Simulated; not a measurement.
input.yaml for MoF$_{3}$

```yaml
crystal:
  lattice:
    - [4.10399882, 0.0, 0.0]
    - [0.0, 4.10399882, 0.0]
    - [0.0, 0.0, 4.10399882]
  atoms:
    - { symbol: Mo, position: [0.0, 0.0, 0.0], spin: 1.87 }
    - { symbol: F, position: [0.0, 0.5, 0.0] }
    - { symbol: F, position: [0.5, 0.0, 0.0] }
    - { symbol: F, position: [0.0, 0.0, 0.5] }
basis:
  ecutwfc: 420
kpoints:
  mp_grid: { grid: [4, 4, 4] }
hamiltonian:
  xc: pbe
scf:
  occupations: { method: gaussian, width: 0.1 }
  lower_state_search: "off"
  n_extra_bands: 30
output:
  forces: true
  stress: true
  eigenvalues: true
  populations: true
magnetization:
  spin_polarized: true
```

Command:

```bash
dft run input.yaml --threads 1 --pin off --max-ram 1331MiB --backend cpu --events-out ev --progress --plain --runs-dir out
```

Output, shortened (HF is the Harris–Foulkes energy, dr2 the density residual in eV):

```text
scf.n_extra_bands = 30 over 18 filled bands (N_el = 35.0): the run solves 48 bands
Pseudopotential: Mo, paw, valence charge 14, recommended cutoff 420 eV (normal)
Pseudopotential: F, paw, valence charge 7, recommended cutoff 420 eV (normal)
Crystal: 4 atoms, lattice volume = 69.123 Å³
Basis set: ecut = 420 eV, 1357 PW (Γ), exchange–correlation on 60×60×60 points (8 copies of the dense FFT grid, shifted against one another)
Bands: 48, of which v1, the nominal top of the filled ones, is band 18 counted from 1 (17 counted from 0)
Symmetry: 48 space group operations
Space group: Pm-3m (ITA 221), of the structure as read, at distance tolerance 4.1e-5 Å
k-points: 10 of 64
Initial density: superposition of atomic densities
Starting moments: Σ|m| = 1.87 μB on 1 of 4 sites
SCF iter   1: HF=-7381.324890 eV  Δρ=4.28e-2 (↑4.14e-2 ↓4.28e-2) dr2=2.39e0  dr2_m=3.23e-1  M=2.199 μB ∫|m|=2.224 μB
SCF iter   2: HF=-7381.118215 eV  Δρ=3.52e-2 (↑3.52e-2 ↓2.22e-2) dr2=6.59e-1  dr2_m=2.87e-1  M=2.589 μB ∫|m|=2.608 μB
spin=Collinear: Resta preconditioning applied to the charge; magnetization (m = ρ↑ − ρ↓) channel mixes plain (no charge-response kernel on spin).
SCF iter   3: HF=-7381.349334 eV  Δρ=1.54e-2 (↑1.54e-2 ↓8.27e-3) dr2=1.36e-1  dr2_m=4.15e-2  M=2.863 μB ∫|m|=2.889 μB
SCF iter   4: HF=-7381.407735 eV  Δρ=4.40e-3 (↑4.40e-3 ↓3.80e-3) dr2=1.15e-2  dr2_m=6.08e-3  M=2.995 μB ∫|m|=3.025 μB
   ...
SCF iter   9: HF=-7381.446576 eV  Δρ=3.64e-5 (↑3.64e-5 ↓3.37e-5) dr2=1.16e-6  dr2_m=2.59e-7  M=3.000 μB ∫|m|=3.033 μB
SCF iter  10: F=-7381.446574 eV  HF=-7381.446574 eV  Δρ=3.67e-6 (↑3.67e-6 ↓3.52e-6) dr2=9.59e-9  dr2_m=4.43e-9  M=3.000 μB ∫|m|=3.033 μB
SCF iter  11: F=-7381.446574 eV  HF=-7381.446574 eV  Δρ=1.06e-6 (↑1.06e-6 ↓1.06e-6) dr2=6.91e-10  dr2_m=3.24e-10  M=3.000 μB ∫|m|=3.033 μB
SCF 1 converged in 11 iterations: F = -7381.446574 eV  dr2 = 6.91e-10
SCF converged after 11 iterations
an eigenvalue changed by more than its tolerance at an iteration that met the thresholds in force, so the SCF went on 1 time: the last check found none over its tolerance
Magnetization: 3.0000 μB (19.0000 up, 16.0000 down)
Absolute magnetization: 3.0382 μB (∫|ρ↑−ρ↓|, with the PAW one-centre terms)
Per-site moments (μB) at R_I (Å): [(1.7010, 0.8464), (0.0839, 0.8464), (0.0839, 0.8464), (0.0839, 0.8464)]
Free energy (F): -7381.446574 eV
E sigma→0 (E₀):  -7381.446539 eV
Entropy (-TS):   -0.000071 eV (-0.018 meV/atom)
Fermi energy:    5.778729 eV
--- Forces (eV/Å), atoms counted from 1 ---
  atom   1  Mo    -0.00000000     0.00000000     0.00000000
  atom   2  F      0.00000000    -0.00000000    -0.00000000
  atom   3  F      0.00000000    -0.00000000     0.00000000
  atom   4  F      0.00000000     0.00000000    -0.00000000
--- Stress (GPa, compression-positive) ---
        1.881003       0.000000       0.000000
        0.000000       1.881003       0.000000
        0.000000       0.000000       1.881003
  P = ⅓ Tr σ = 1.8810 GPa (18.810 kbar)
```

These settings were drawn at random to show what each does; none of the numbers is a converged property of the crystal.

Timing: of two timed runs behind this (PBE single point; inputs of 4 atoms), the shorter took 6.2 s of wall time and the longer 8.7 s, on one thread (processor not recorded). The program was a development build.
